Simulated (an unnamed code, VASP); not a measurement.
# One calculation of Fe2Ge, two programs

```
CELL_PARAMETERS angstrom
4.13569 0.00000 0.00000
-2.06784 3.58161 0.00000
0.00000 0.00000 2.60884
ATOMIC_POSITIONS crystal
Ge 0.00000 0.00000 0.00000
Fe 0.33333 0.66667 0.50000
Fe 0.66667 0.33333 0.50000
```

Change from the starting cell: volume scaled by 0.98.

Alike in both runs: task single point; functional PBE; k mesh 7 × 7 × 10; occupations fermi-dirac, width 0.05 eV; collinear spin, ferromagnetic start.

|  | VASP | unnamed code |
| --- | --- | --- |
| version | VASP 6.6.1 | unnamed code |
| potentials or method | VASP PAW PBE potentials, release 64 (Ge_d, Fe) | unnamed-code PAW |
| plane-wave cutoff (eV) | 520 | 420 |
| valence electrons in the cell | 30 | 46 |

|  | VASP | unnamed code | unnamed code less VASP |
| --- | --- | --- | --- |
| gap on the k mesh at the Fermi level (eV) | none | none | - |
| pressure (GPa) | 2.8 | 2.9 | +0.11 |
| largest component of the traceless stress (GPa) | 0.05 | 0.06 | +0.005 |
| net moment per atom (μB) | 1.66 | 1.66 | +0.003 |
| size of the moment on the site where the two differ most (μB) | 2.45 | 2.42 | -0.021 |

Site moments also hang on the region over which each program counts them. A gap of «none» marks a metal or a gap that the smearing closes. The two sets of potentials don't hold the same shells in valence.

Time and hardware:

- unnamed code: 12 s of wall time on 2 threads of an Intel Xeon at 2.5 GHz (Skylake/Cascade Lake), started by `dft run input.yaml --threads 2 --pin off --max-ram 5120MiB --backend cpu --events-out ev --progress --plain --runs-dir out`.

Each run was timed once on a shared host, so it is rough. A run may also have computed things that aren't shown. The unnamed code was a development build.
